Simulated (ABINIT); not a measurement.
Runs of ABINIT 10.8.3 (patched build) on ZrB2. The structure is hexagonal, space group P6/mmm (No. 191). Conventional cell: a = 3.170 Å, b = 3.170 Å, c = 3.533 Å, α = 90.00°, β = 90.00°, γ = 120.00°. Zr (site symmetry 6/mmm) is surrounded by 12 B at 2.54 Å. B (site symmetry -6m2) has 3 B at 1.83 Å as nearest neighbours. 

```csv
task,level,potentials or basis,cell,k mesh,cutoff (eV),cell freedom (optcell),optimiser (ionmov),cutoff smearing ecutsm (Ha),force stop (Ha/bohr),electron-positron correlation,gap on the mesh (eV),pressure (GPa),relaxed volume (Å³/atom)
relaxation of cell and atoms,PBEsol,PseudoDojo NC SR PBEsol v0.4.1 standard,relaxed,8 × 8 × 6,1034,2,2,0.5,2e-05,-,none,0.0,10.09
positron lifetime,PBE,JTH PAW PBE v2.0,cell relaxed at zero pressure by an earlier run,7 × 7 × 6,463,-,-,0.5,-,Sterne-Kaiser GGA,none,0.0,-
single point,LDA,PseudoDojo NC SR LDA v0.4.1 standard,cell relaxed,8 × 8 × 6,1034,-,-,-,-,-,none,(a),-
relaxation of cell and atoms,PBE,JTH PAW PBE v2.0,relaxed,8 × 8 × 6,463,2,2,0.5,2e-05,-,none,0.0,10.28
single point,PBEsol,PseudoDojo NC SR PBEsol v0.4.1 standard,as given,8 × 8 × 6,925,-,-,-,-,-,none,-3.9,-
optical spectrum,LDA,PseudoDojo NC SR LDA v0.4.1 standard,cell relaxed at zero pressure by an earlier run,"12 × 12 × 8, shifted",1034,-,-,0.5,-,-,-,0.0,-
single point,LDA,PseudoDojo NC SR LDA v0.4.1 standard,as given,8 × 8 × 6,762,-,-,-,-,-,none,-,-
phonons at a zone-boundary q,PBEsol,PseudoDojo NC SR PBEsol v0.4.1 standard,cell relaxed at zero pressure by an earlier run,"8 × 8 × 6, shifted",1034,-,-,0.5,-,-,-,0.0,-
```

Alike in all rows: no spin polarisation; smearing fermi-dirac 0.05 eV.

Question: Estimate the missing entries.

Answer: (a) -0.1.

Caveats: the PAW basis is incomplete for the positron (some runs); the intraband (Drude) term is left out (some runs); spectra need much finer meshes, so this one isn't converged (some runs); independent-particle spectra lack excitons (some runs); the mesh is coarse for a metal's response (some runs).

A k mesh can miss the band edges, and the runs leave out spin-orbit coupling on Zr.

A gap of «none» marks a metal or a gap under the smearing width.

Cost: 8 timed runs behind this took 6.3 s to 3.1 min of wall time each (median 36 s), on 1 to 4 threads or MPI ranks of Arm Neoverse V1 or Arm Neoverse V2. For example: PBEsol single point, 6.3 s on 4 MPI ranks; LDA single point (2 runs), 15 to 24 s each on one thread; PBEsol cell relaxation, 48 s on 4 MPI ranks; PBE cell relaxation, 63 s on one thread. Launch command of the longest: `mpirun --bind-to none -np 4 abinit run.abi > log 2>&1`. This isn't a like-for-like benchmark. The hosts were shared with other jobs, which can slow a run.
